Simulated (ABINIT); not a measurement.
Runs of ABINIT 10.8.3 (patched build) on NbC (Niobocarbide). Symmetry: Fm-3m, No. 225, cubic system. Conventional cell: a = 4.469 Å, b = 4.469 Å, c = 4.469 Å, α = 90.00°, β = 90.00°, γ = 90.00°. Nb (site symmetry m-3m) has 6 C at 2.23 Å as nearest neighbours. Around C (site symmetry m-3m) lie 6 Nb at 2.23 Å. 

```tsv
task	level	potentials or basis	spin	k mesh	cutoff (eV)	fine-grid cutoff	dispersion computed by	mesh quality	gap on the mesh (eV)	pressure (GPa)	V0 of scaled cells (Å³/atom)	B0 (GPa)
band structure	PBE	SG15 NC PBE v1.2	off	10 × 10 × 10	1116	-	-	not flagged	none	(b)	-	-
single point	LDA	JTH PAW LDA v2.0	off	8 × 8 × 8	544	1088.46 eV	-	not flagged	none	(c)	-	-
band structure	BLYP	JTH PAW PBE v2.0	SOC, no magnetisation	10 × 10 × 10	544	1088.46 eV	-	not flagged	none	13.4	-	-
band structure	PBE	JTH PAW PBE v2.0	off	10 × 10 × 10	544	1088.46 eV	-	not flagged	none	2.5	-	-
equation of state	PW91	JTH PAW PBE v2.0	off	10 × 10 × 10	544	1088.46 eV	-	not flagged	-	-	11.28	299
equation of state	PBEsol	JTH PAW PBE v2.0	off	10 × 10 × 10	408	816.342 eV	-	not flagged	-	-	(a)	321
single point	r2SCAN	JTH PAW PBE v2.0	off	8 × 8 × 8	653	1251.72 eV	-	not flagged	none	3.9	-	-
band structure	PBE	PseudoDojo NC SR PBE v0.5 standard	off	10 × 10 × 10	1116	-	-	not flagged	none	3.3	-	-
equation of state	RPBE+D4	JTH PAW PBE v2.0	off	10 × 10 × 10	544	1088.46 eV	dftd4 4.3.1	not flagged	-	-	11.00	308
equation of state	SOGGA	JTH PAW PBE v2.0	off	10 × 10 × 10	544	1088.46 eV	-	not flagged	-	-	10.93	327
equation of state	HCTH407	JTH PAW PBE v2.0	off	10 × 10 × 10	544	1088.46 eV	-	not flagged	-	-	10.97	300
single point	r2SCAN	JTH PAW PBE v2.0	off	4 × 4 × 4	653	1251.72 eV	-	coarse	none	5.2	-	-
```

Alike in all rows: cell as given; smearing fermi-dirac 0.05 eV.

Task: Estimate the missing entries.

Result: (a) 11.01; (b) 3.0; (c) -9.5.

Caveats: some runs use coarse meshes; the PAW data sets were made with another functional, which shifts forces and pressure a little (some runs); pressures at fixed basis lie under the slope of the energies (some runs).

A k mesh can miss the band edges, and rows without SOC leave out spin-orbit coupling on Nb.

A gap of «none» marks a metal or a gap under the smearing width.

Cost: 12 timed runs behind this (inputs of 2 atoms) needed 9.4 s to 3 min of wall time each (median 87 s), on one thread of Arm Neoverse V1. For example: LDA single point, 9.4 s; PBE band structure (3 runs), 34 to 79 s each; PBEsol equation of state, 94 s; RPBE+D4 equation of state, 2.1 min; HCTH407 equation of state, 2.1 min; BLYP band structure with spin-orbit coupling, 3 min. Launch command of the longest: `abinit run.abi > log 2>&1`. The times give a sense of scale, and aren't a controlled comparison. The hosts were shared, so the times are rough.
